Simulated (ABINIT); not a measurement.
TiAs:

```
CELL_PARAMETERS angstrom
3.68019 0.00000 0.00000
-1.84009 3.18714 0.00000
0.00000 0.00000 6.02367
ATOMIC_POSITIONS crystal
As 0.33333 0.66667 0.25000
As 0.66667 0.33333 0.75000
Ti 0.00000 0.00000 0.00000
Ti 0.00000 0.00000 0.50000
```

The cell is a database's computed one.

- Program: ABINIT 10.8.3 (patched build)
- Task: relaxation of cell and atoms
- Functional: PBEsol
- Potentials or basis: PseudoDojo NC SR PBEsol v0.4.1 standard
- Cutoff: 1143 eV
- k mesh: 6 × 6 × 4
- Occupations: fermi-dirac, width 0.05 eV
- Spin: no spin polarisation

At the start: pressure -3.6 GPa; volume 17.66 Å³/atom.

Question: How do energy, volume and symmetry change on relaxing?

Answer: Over 6 steps the energy falls by 8.0 meV/atom and the volume is 17.10 Å³/atom (-3.2 %); space group P6_3/mmc (No. 194, to 0.05 Å).

Step by step:
```
step  energy change (eV)  largest force (eV/Å)  pressure (GPa)  volume (Å³)
   1              0.0000                0.0000           -3.60        70.65
   2             -0.0152                0.0000           -2.33        69.88
   3             -0.0275                0.0000            0.28        68.39
   4             -0.0284                0.0000            0.26        68.39
   5             -0.0321                0.0000            0.01        68.38
   6             -0.0321                0.0000            0.00        68.38
```

Final structure:
```
As Ti
1.0
     3.61001    0.00000    0.00000
    -1.80501    3.12636    0.00000
     0.00000    0.00000    6.05893
As Ti
2 2
Direct
  0.33333 0.66667 0.25000
  0.66667 0.33333 0.75000
  0.00000 0.00000 0.00000
  0.00000 0.00000 0.50000
```

The PBEsol cell relaxation behind this (4 atoms in its input) needed 7.7 min (wall time) on 4 MPI ranks of Intel Xeon 6975P-C (Granite Rapids). Command: `mpirun --bind-to none -np 4 abinit run.abi > log 2>&1`. The host was shared with other jobs, which can slow a run.
